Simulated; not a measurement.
**MnAu₄**

The computed numbers are results of PBE, scalar-relativistic (collinear spin) in a plane-wave PAW code at 420 eV, 8×8×8 k-mesh, Gaussian smearing of 0.05 eV; PAW files: the program's generated set soft_2.

```yaml
crystal:
  lattice:
    - [-3.28329, 3.28329, 2.00828]
    - [3.28329, -3.28329, 2.00828]
    - [3.28329, 3.28329, -2.00828]
  atoms:
    - { symbol: Au, position: [0.39855, 0.79477, 0.19331] }
    - { symbol: Au, position: [0.20523, 0.39855, 0.60378] }
    - { symbol: Au, position: [0.79477, 0.60145, 0.39622] }
    - { symbol: Au, position: [0.60145, 0.20523, 0.80669] }
    - { symbol: Mn, position: [0.00000, 0.00000, 0.00000] }
```

The chain of runs began from a structure of the Materials Project database, expanded in volume; all values here are this work's own. Such entries can be computed or ordered models and not known phases.

Magnetic state: ferromagnetic, site spin moments Mn 4.05 μB.

The cell above was scaled in volume, and shape and atoms were relaxed at each volume within its symmetry. Energies are counted from the cell above.

```csv
V (Å³/atom),ΔE (meV/atom),P from the stress (GPa)
16.367,24.33,8.63
16.627,12.49,5.98
16.973,3.00,2.80
17.319,0.00,-0.01
17.666,2.72,-2.48
18.012,10.43,-4.63
18.532,30.09,-7.37
19.051,57.75,-9.57
```

Problem. Do the energies and the pressures agree? Compare −ΔE/ΔV between neighbouring points (1 meV/Å³ = 0.1602 GPa) with the mean of their pressures.

Solution. 
```json
{"interval (Å³/atom)": "16.37 to 16.63", "−ΔE/ΔV (GPa)": "7.3", "mean P (GPa)": "7.3"}
{"interval (Å³/atom)": "16.63 to 16.97", "−ΔE/ΔV (GPa)": "4.4", "mean P (GPa)": "4.4"}
{"interval (Å³/atom)": "16.97 to 17.32", "−ΔE/ΔV (GPa)": "1.4", "mean P (GPa)": "1.4"}
{"interval (Å³/atom)": "17.32 to 17.67", "−ΔE/ΔV (GPa)": "-1.3", "mean P (GPa)": "-1.2"}
{"interval (Å³/atom)": "17.67 to 18.01", "−ΔE/ΔV (GPa)": "-3.6", "mean P (GPa)": "-3.6"}
{"interval (Å³/atom)": "18.01 to 18.53", "−ΔE/ΔV (GPa)": "-6.1", "mean P (GPa)": "-6.0"}
{"interval (Å³/atom)": "18.53 to 19.05", "−ΔE/ΔV (GPa)": "-8.5", "mean P (GPa)": "-8.5"}
```
They differ by 0.06 GPa at most.

Problem. What do the two routes give for V0, B0 and B0′?

Solution. A third-order Birch–Murnaghan fit of the energies: V0 = 17.32 Å³/atom, B0 = 131 GPa, B0′ = 5.5. A polynomial of P in ln V, with B = −dP/d ln V at P = 0: V0 = 17.32 Å³/atom, B0 = 132 GPa, B0′ = 5.4.

The largest spin moment goes from 3.93 to 4.21 μB along the curve.

B0·V0 = 131.5 GPa × 17.32 Å³ = 14.21 eV/atom sets the scale: near the minimum ΔE ≈ ½ B0 V0 x², with x = V/V0 − 1, and a pressure of 1.3 GPa squeezes the volume by about 1 %. At the ends of the curve: x = −5.5 % predicts 21.5 meV/atom and the run gives 24.3; x = +10.0 % predicts 71.0 meV/atom and the run gives 57.7. Compression costs more and expansion less than the parabola says, since the crystal stiffens as it shrinks; B0′ measures that.

The moment grows with the volume: wider spacing narrows the bands, and exchange then polarises them more fully.

The moments change along the equation of state, so B0 holds a magnetic softening and is less sure. Scalar-relativistic only: spin–orbit splittings of the heavy atoms' levels are missing. The run wasn't fully tested for a lower electronic state. Site moments are of spin, integrated over atomic spheres. The run is a metal.

Run times: 8 of the runs behind this (inputs of 5 atoms) took 36 to 81 s of wall time each (median 56 s), on 4 threads of Arm Neoverse V1. Launch command: `dft run input.yaml --threads 4 --pin off --max-ram 7168MiB --backend cpu --events-out ev --progress --plain --runs-dir out`. The hosts were shared, so the times are rough. The program was a development build.
